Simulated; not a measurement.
**Band edges of BP (F-43m)**

```
B P
1.0
     0.00000    2.24538    2.24538
     2.24538    0.00000    2.24538
     2.24538    2.24538    0.00000
B P
1 1
Cartesian
  0.0000 0.0000 0.0000
  3.3681 3.3681 3.3681
```

Computed, not measured; unless marked otherwise by LDA, all-electron LAPW, scalar-relativistic. k mesh 8×8×8, fixed occupations, basis error target 1 meV/atom. The cell was relaxed by PAW under this functional.

Extrema are searched on a 16×16×16 mesh and refined by Newton steps; masses come from band slopes 0.005 Å⁻¹ away, 1/m* = (1/ħ²) d²E/dk², negative for holes (the finite step makes the lightest masses up to about 3 % heavy). k is in units of the reciprocal vectors.

Problem. Where are the band edges, and is the gap direct?

Solution. The valence maximum lies at Gamma (0.000, 0.000, 0.000) and the conduction minimum at (0.000, 0.416, 0.416), so the Kohn-Sham gap of 1.146 eV is indirect; the least direct gap on the mesh is 3.427 eV.

Problem. What are the electron masses at the edge?

Solution. The principal masses are 0.224, 0.224, 1.27 mₑ. One valley has a density-of-states mass (m₁m₂m₃)^(1/3) = 0.399; 6 valleys give N^(2/3) times that, 1.32; the direction-averaged conductivity mass 3/Σ(1/mᵢ) is 0.308 mₑ.

Problem. Several bands lie at or near the hole edge, or its surface isn't an ellipsoid. What are the masses by direction?

Solution. 

```csv
direction,branch from the edge,its level at the point (eV from the edge),m*/mₑ
100,1,0.000,-0.362
100,2,0.000,-0.253
100,3,0.000,-0.253
110,1,0.000,-2.61
110,2,0.000,-0.253
110,3,0.000,-0.158
111,1,0.000,-0.635
111,2,0.000,-0.635
111,3,0.000,-0.133
11-2,1,0.000,-0.962
11-2,2,0.000,-0.361
11-2,3,0.000,-0.146
```

Problem. Along the Cartesian direction 100 the conduction slope is 0.0301 eV·Å one step out. What is it four steps out, and what does that say?

Solution. 0.1203 eV·Å, 3.995 times the first; a parabola would give 4, so the band is nearly parabolic here.

Problem. What electronic dielectric constant and refractive index follow from the same bands (independent particles)?

Solution. ε∞ = (9.62, 9.62, 9.62), so n ≈ √ε∞ = 3.10 (mean over directions) well under the gap and the normal reflectivity is ((n − 1)/(n + 1))² = 0.262. With the conductivity mass, a hydrogenic donor screened by ε∞ alone would bind by 13.6 eV × m*/ε∞² = 45 meV; static screening by the ions makes it shallower. Local fields, left out here, lower ε∞ by several per cent.

Problem. What gap does PAW give in the same cell?

Solution. 1.144 eV, -2 meV from the LAPW value.

Problem. Cells strained by ±0.5 % (all lengths, zz alone, equal engineering shears γ in yz, zx, xy; ions relaxed) give deformation potentials. How do the edge levels move, in eV per unit strain against the centre of the top valence set?

Solution. 

```tsv
point	k	side	bands	level (eV)	d/dlnV	d/dε_zz	d/dγ	split/ε_zz	split/γ
Gamma	0.00 0.00 0.00	valence	3	0.000	0.00	0.00	0.00*	9.89	13.86
general	0.00 0.42 0.42	valence	2	-4.053	3.46	0.01	0.00	2.18	17.10
general	0.00 0.42 0.42	conduction	1	1.146	1.25	-3.07	0.01	–	–
general	0.42 0.42 0.00	valence	2	-4.053	3.46	10.37	0.00	0.00	17.10
general	0.42 0.42 0.00	conduction	1	1.146	1.25	9.90	0.01	–	–
X	0.50 0.50 0.00	valence	2	-4.216	3.59	10.70	0.00*	0.00	17.24
X	0.50 0.50 0.00	conduction	1	1.247	1.84	9.31	0.02*	–	–
X	0.50 0.00 0.50	valence	2	-4.216	3.59	0.04	0.00*	2.01	17.24
X	0.50 0.00 0.50	conduction	1	1.247	1.84	-1.89	0.02*	–	–
L	0.00 0.50 0.00	valence	2	-1.784	1.17	1.17	-3.66	13.16	5.35
L	0.00 0.50 0.00	conduction	1	3.955	-6.14	-6.12	-7.01	–	–
L	0.50 0.50 0.50	valence	2	-1.784	1.17	1.17	10.99	13.16	0.00
L	0.50 0.50 0.50	conduction	1	3.955	-6.14	-6.12	21.00	–	–
```

For the triplet at Γ the single level moves against the pair by 3bε_zz and by 3√3 d (γ/2), so b = -3.30 eV and d = -5.33 eV.

Sets with another level within 0.15 eV are left out, since it mixes in under strain; the reference set stays in any case. Entries marked * vanish by symmetry to first order; what they show is the residue of the finite step. These cells use a basis error target of 0.5 meV/atom.

Caveats: semilocal gaps are low, and what follows the gap (onsets, screening, light masses) shifts with it; without spin-orbit coupling, bands that meet at the valence top are not the light and heavy holes of experiment; the frozen-core PAW files of the compared runs were fitted under PBE, their cores solved anew for this functional.

Time and hardware: 12 timed runs behind this (inputs of 2 atoms) took 1.6 to 29 s of wall time each (median 9.9 s), on one thread of Arm Neoverse V1. For example: LDA band structure, 29 s. Launch command: `dft run input.yaml --threads 1 --pin off --max-ram 3072MiB --backend cpu --events-out ev --progress --plain --runs-dir out`. The hosts were shared, so the times are rough. The program was a development build.
